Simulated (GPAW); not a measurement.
Here is a GPAW 26.7.0 calculation.

Contents of run.py:

```python
import json
import numpy as np
from ase import Atoms
from ase.dft.bandgap import bandgap
from ase.io import write
from gpaw import GPAW, PW, setup_paths
from gpaw.response.g0w0 import G0W0

setup_paths.insert(0, '.')

atoms = Atoms(['Y', 'N'],
              cell=[[0.0, 2.4385, 2.4385],
                    [2.4385, 0.0, 2.4385],
                    [2.4385, 2.4385, 0.0]],
              scaled_positions=[[0.0, 0.0, 0.0],
                                [0.5, 0.5, 0.5]],
              pbc=True)

calc = GPAW(mode=PW(600),
            xc='AM05',
            kpts={'size': (4, 4, 4), 'gamma': True},
            occupations={'name': 'fermi-dirac', 'width': 0.001},
            nbands=18,
            convergence={'density': 1e-06},
            maxiter=150,
            txt='gpaw.txt')
atoms.calc = calc
energy = atoms.get_potential_energy()
calc.write('gs.gpw')
write('result.traj', atoms)
print(f'Energy: {energy:.6f} eV')
print('Fermi level:', round(calc.get_fermi_level(), 4), 'eV')
print(f'Gap: {bandgap(calc)[0]:.4f} eV, direct: {bandgap(calc, direct=True)[0]:.4f} eV')

calc.diagonalize_full_hamiltonian(nbands=69)
calc.write('full.gpw', mode='all')

ibz = calc.get_ibz_k_points()
gap, vbm, cbm = bandgap(calc, output=None)
gap, direct, _ = bandgap(calc, direct=True, output=None)
gamma = int(np.abs(ibz).sum(1).argmin())
kpts = sorted({gamma, vbm[1], cbm[1], direct[1]})
gw = G0W0(calc='full.gpw',
          filename='gw',
          ecut=100,
          ecut_extrapolation=True,
          relbands=(-2, 2),
          kpts=kpts,
          integrate_gamma='WS',
          ppa=True)
gw.calculate()
results = {mode: {key: np.asarray(r[key]).tolist() for key in ['f', 'eps', 'vxc', 'exx', 'sigma', 'Z', 'qp', 'sigma_eskn']}
           for mode, r in gw.all_results.items()}
json.dump({'kpts': ibz[kpts].tolist(), 'results': results}, open('gw.json', 'w'))
for mode, r in results.items():
    f, qp = np.array(r['f']), np.array(r['qp'])
    print(mode, 'quasiparticle energies (eV):')
    print(qp.round(3))
    print(mode, 'gap:', round(qp[f < 0.5].min() - qp[f > 0.5].max(), 4), 'eV')
```

Potentials or basis: PAW data sets generated in the run's folder for this functional, pw.

Command:

```bash
$ gpaw-setup -x -f AM05 N Y
$ OMP_NUM_THREADS=1 python run.py
```

Task: What does it give for the quasiparticle gap?

Result: 0.76 eV.

Task: Estimate the least direct quasiparticle gap.

Result: 1.21 eV.

Task: Predict the band gap on the k mesh, mean-field level.

Result: 0.04 eV, indirect (least direct gap 0.44 eV).

Caveat: the k mesh is coarse (spacing up to 0.56 Å⁻¹), so the values aren't converged; the quasiparticle gap is taken among the few k points that were corrected; the long-wavelength limit can be off by several per cent where d states take part. A k mesh can miss the band edges.

Run time: a run of the GPAW calculation behind this (2 atoms in its input) took 75 s of wall time on one thread of AMD EPYC 7R43 (Zen 3). The host was shared, so the time is rough.
